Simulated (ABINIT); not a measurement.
Runs of ABINIT 10.8.3 (patched build) on PbO (Litharge). The structure is tetragonal, space group P4/nmm (No. 129). Conventional cell: a = 3.990 Å, b = 3.990 Å, c = 5.010 Å, α = 90.00°, β = 90.00°, γ = 90.00°. Pb (site symmetry 4mm) is surrounded by 4 O at 2.33 Å. O (site symmetry -4m2) has 4 Pb at 2.33 Å as nearest neighbours. 

```csv
task,level,potentials or basis,k mesh,cutoff (eV),smearing,scissor shift (eV),dielectric constant of the model screening,valence bands,conduction bands,cutoff of the screening (Ha),mesh quality,gap on the mesh (eV),largest force (eV/Å)
optical spectrum by the Bethe-Salpeter equation,LDA,PseudoDojo NC SR LDA v0.4.1 standard,"4 × 4 × 4, shifted",952,fixed,0.5,6.64,3,4,5,coarse,-,0.56
dielectric tensor,LDA,PseudoDojo NC SR LDA v0.4.1 standard,"4 × 4 × 4, shifted",952,fixed,-,-,-,-,-,coarse,-,0.55
positron lifetime,PBEsol,JTH PAW PBE v2.0,5 × 5 × 4,517,fermi-dirac 0.05 eV,-,-,-,-,-,not flagged,(a),0.27
one-shot levels of the hybrid HSE03,PBEsol,PseudoDojo NC SR PBEsol v0.4.1 standard,4 × 4 × 4,980,fixed,-,-,-,-,-,not flagged,1.09,-
single point,LDA,PseudoDojo NC SR LDA v0.4.1 standard,5 × 5 × 4,952,fermi-dirac 0.05 eV,-,-,-,-,-,not flagged,(b),0.55
single point,PBEsol,PseudoDojo NC SR PBEsol v0.4.1 standard,5 × 5 × 4,980,fermi-dirac 0.05 eV,-,-,-,-,-,not flagged,1.56,0.24
```

Alike in all rows: no spin polarisation; cell as given.

Problem. Fill in the values left out.

Solution. (a) 1.58; (b) 1.59.

Caveats: some runs use coarse meshes; spin-orbit coupling is left out, which as a rule narrows the gap of such compounds by several tenths of an eV (some runs); an odd mesh through Γ misses points on the zone boundary, where band edges often lie (some runs); spectra need much finer meshes, so this one isn't converged (some runs); the scissor shift was typed, not computed (some runs); exciton levels on so few k points bind far too strongly (some runs); the PAW basis is incomplete for the positron (some runs); the PAW data sets were made with another functional, which shifts forces and pressure a little (some runs).

A k mesh can miss the band edges, and the runs leave out spin-orbit coupling on Pb.

Runs at the PBE level aren't shown here.

Time and hardware: 6 timed runs behind this (inputs of 4 atoms) took 43 s to 12 min of wall time each (median 4.2 min), on one thread of various Arm Neoverse and Intel Xeon processors. Among them: LDA single point, 84 s; PBEsol single point, 1.9 min. Each time covers all that its run computed. The hosts were shared with other jobs, which can slow a run.
